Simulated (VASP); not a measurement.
Write the native input for VASP 6.6.1 that does the following.

```
Task                   : relaxation of cell and atoms
Functional             : PW91
Potentials or basis    : VASP PAW PBE potentials, release 64 (In_d, As)
Cutoff                 : 600 eV
k mesh                 : 7 × 7 × 4
Occupations            : fermi-dirac, width 0.05 eV
Spin                   : no spin polarisation
Further INCAR settings : ALGO = Fast; EDIFF = 1e-06; IBRION = 2; EDIFFG = -0.01; NSW = 60; ISIF = 3
```

The structure of InAs lies in POSCAR:

```
InAs
1.0
    4.3113997005      0.0000000000      0.0000000000
   -2.1556998503      3.7337816665      0.0000000000
    0.0000000000      0.0000000000      7.0887855800
In As
2 2
Direct
    0.3333333333      0.6666666667      0.0005881400
    0.6666666667      0.3333333333      0.5005881400
    0.3333333333      0.6666666667      0.3749118600
    0.6666666667      0.3333333333      0.8749118600
```

Measurements of this composition are mostly on another form, of space group No. 216.

The input as run:

INCAR

```
ALGO = Fast
EDIFF = 1E-6
EDIFFG = -0.01
ENCUT = 600
GGA = 91
IBRION = 2
ISIF = 3
ISMEAR = -1
LASPH = T
LCHARG = F
LREAL = F
LWAVE = F
NELM = 100
NSW = 60
PREC = Accurate
SIGMA = 0.05
```

KPOINTS

```
k-points
0
Gamma
  7 7 4
```

Potentials or basis: VASP PAW PBE potentials, release 64 (In_d, As).

The run is started by

```console
$ cat potpaw_PBE.64/In_d/POTCAR potpaw_PBE.64/As/POTCAR > POTCAR
$ mpirun -np 1 vasp_std > vasp.out
```

Results of the run:

- Relaxed volume: 29.60 Å³/atom
- Relaxed cell: a = 4.365 Å, b = 4.365 Å, c = 7.175 Å, α = 90.00°, β = 90.00°, γ = 120.00°
- Space group after relaxing (to 0.05 Å): P6_3mc (No. 186)
- Energy gained by relaxing: 6.4 meV/atom
- Ionic steps: 3
- Pressure after relaxing: 0.0 GPa
- Largest force after relaxing: 0.007 eV/Å
- Band gap on the k mesh: none (metal or under the smearing width)

Caveat: the PAW data sets were made with another functional, which shifts forces and pressure a little; this crystal is a semiconductor, whose small gap the functional closes, so the metal is an error of the method.

It took 2.4 min on 1 thread of Intel(R) Xeon(R) 6975P-C (Granite Rapids), with other jobs on the host, peak memory 0.32 GiB.
